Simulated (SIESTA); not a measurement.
# TiAs under changes of volume

One of the cells (18.017 Å³/atom); the others are scaled copies at fixed shape and fractional positions:

```xyz
4
Lattice="3.7046 0.0000 0.0000 -1.8523 3.2082 0.0000 0.0000 0.0000 6.0636" Properties=species:S:1:pos:R:3 pbc="T T T"
As    0.0000    2.1388    1.5159
As    1.8523    1.0694    4.5477
Ti    0.0000    0.0000    0.0000
Ti    0.0000    0.0000    3.0318
```

The cell is a database's computed one.

- Program: SIESTA 5.4.2
- Functional: PBEsol
- Potentials or basis: PseudoDojo 0.4 standard (PBEsol files)
- Basis: DZP (energy shift 0.003 Ry; two zetas on semicore shells)
- Grid cutoff: 800 Ry
- Energy shift: 0.003 Ry
- k mesh: 8 × 8 × 5
- Occupations: fermi-dirac, width 0.05 eV
- Spin: no spin polarisation

| volume (Å³/atom) | energy over the lowest point (meV/atom) | pressure (GPa) |
| --- | --- | --- |
| 16.603 | 16.06 | 6.7 |
| 16.957 | 4.69 | 3.6 |
| 17.310 | 0.00 | 0.8 |
| 18.017 | 8.10 | -4.0 |
| 18.370 | 19.39 | -6.1 |
| 18.723 | ? | ? |

**Question.** What does the run at 18.723 Å³/atom give?

**Answer.** Energy over the lowest point 35.01 meV/atom; pressure -8.0 GPa.

Worked out: A Birch-Murnaghan fit of order 3 (a polynomial in V^(-2/3)) to the other rows has its minimum at 17.40 Å³/atom with B0 = V·E''(V) = 129 GPa and B' = 5.1 at fixed shape and positions, which overstates the stiffness. It gives 34.84 meV/atom at 18.723 Å³/atom, against the run's 35.01, and -dE/dV = -7.9 GPa, against -8.0.

Energies are extrapolated to zero smearing.

Caveats: the basis of atomic orbitals isn't converged, which shifts pressures, moduli and gaps.

Cost: 6 timed runs behind this (PBEsol single point; inputs of 4 atoms) took 81 s to 2.4 min of wall time each (median 1.7 min), on one thread of Intel Xeon 6975P-C (Granite Rapids). Launch command of the longest: `siesta TiAs.fdf > TiAs.out 2>&1`. The hosts were shared with other jobs.
